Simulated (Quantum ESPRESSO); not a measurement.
The system is MnAu.

```xyz
2
Lattice="3.1887 0.0000 0.0000 0.0000 3.1887 0.0000 0.0000 0.0000 3.3099" Properties=species:S:1:pos:R:3 pbc="T T T"
Au    0.0000    0.0000    0.0000
Mn    1.5944    1.5944    1.6549
```

The cell comes from a database or a generator and needn't be the stable form of this composition.

Base run:

```yaml
Program: Quantum ESPRESSO 7.5
Functional: PBEsol
Potentials_or_basis: GBRV 1.5 PBEsol
Cutoff: 612 eV
Density_cutoff: 4898 eV
k_mesh: 8 × 8 × 8
Occupations: fermi-dirac, width 0.05 eV
Spin: collinear spin, ferromagnetic start
Starting_moments: "[0.0, 4.0] μB"
Hubbard_terms: Au d U = 2 eV, Mn d U = 2 eV
```

Its results: band gap on the k mesh none (metal or under the smearing width); pressure -1.4 GPa; net moment 4.46 μB per cell; site moments Au +0.05; Mn +4.28 μB.

Task: The run is repeated on the same cell with these changes: hubbard terms from Au d U = 2 eV, Mn d U = 2 eV to Au d U = 1 eV, Mn d U = 1 eV. What comes out?

Result: Band gap on the k mesh none (metal or under the smearing width); pressure -4.4 GPa; net moment 4.32 μB per cell; site moments Au +0.07; Mn +4.14 μB.

Caveats: the U is typed as a test and isn't derived for this compound.

Timing: of two timed runs behind this (PBEsol+U single point; inputs of 2 atoms), the shorter took 36 s of wall time and the longer 40 s, on 2 MPI ranks of Arm Neoverse V2. The hosts were shared, so the times are rough.
